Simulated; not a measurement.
## CaF2: stiffness from a series of strains

```
CELL_PARAMETERS angstrom
0.00000 2.73125 2.73125
2.73125 0.00000 2.73125
2.73125 2.73125 0.00000
ATOMIC_POSITIONS crystal
Ca 0.00000 0.00000 0.00000
F 0.25000 0.25000 0.25000
F 0.75000 0.75000 0.75000
```

Atoms are numbered in the order listed.

The conventional cell has a = 5.463 Å, b = 5.463 Å, c = 5.463 Å, α = 90.00°, β = 90.00°, γ = 90.00°. Around Ca (atom 1) lie 8 F at 2.37 Å. Around F (atom 2) lie 4 Ca at 2.37 Å.

The cell is COD entry 5000222, as deposited and not checked against the literature; nothing was relaxed.

The calculation used DFT, PBE, all-electron LAPW, scalar-relativistic.

The runs use a Γ-centred 8×8×8 k mesh, Fermi–Dirac smearing of 0.02 eV, basis error target 1 meV/atom, no spin polarisation.

The strain is applied along the Cartesian axes of the cell as listed (the other components stay zero). Fractional coordinates are held (clamped ions).

σ is the change of stress from the unstrained cell, whose pressure is 2.15 GPa (positive in compression); in σ tension is positive, so slopes are stress–strain coefficients at that pressure.

Only quantities that a quadratic follows smoothly over the whole series are listed; rougher ones are left out.

| εzz | σzz (GPa) | σxx (GPa) |
| --- | --- | --- |
| -0.0300 | -5.30 | -1.60 |
| -0.0200 | -3.46 | -1.03 |
| -0.0100 | -1.69 | -0.50 |
| 0.0000 | 0.00 | 0.00 |
| 0.0100 | 1.62 | 0.46 |
| 0.0300 | 4.67 | 1.28 |

Fit the series and read off the stiffness at zero strain.

Least-squares fits y = p0 + p1 x + p2 x² to the rows give σzz (GPa): p1 = 166, p2 = -350; σxx (GPa): p1 = 48, p2 = -180. So C11 = 166 GPa and C12 = 48 GPa, which gives B = (C11 + 2 C12)/3 = 87 GPa.

One run, at εzz = 0.0200, is withheld. Predict its row.

The fits give 3.18, 0.89; the run gave 3.18, 0.89.

Time and hardware: 7 timed runs behind this (inputs of 3 atoms) took 7.7 to 16 s of wall time each (median 15 s), on one thread of various Arm Neoverse and Intel Xeon processors. Launch command: `dft run input.yaml --threads 1 --pin off --max-ram 4096MiB --backend cpu --events-out ev --progress --plain --runs-dir out`. The hosts were shared with other jobs. The program was a development build.
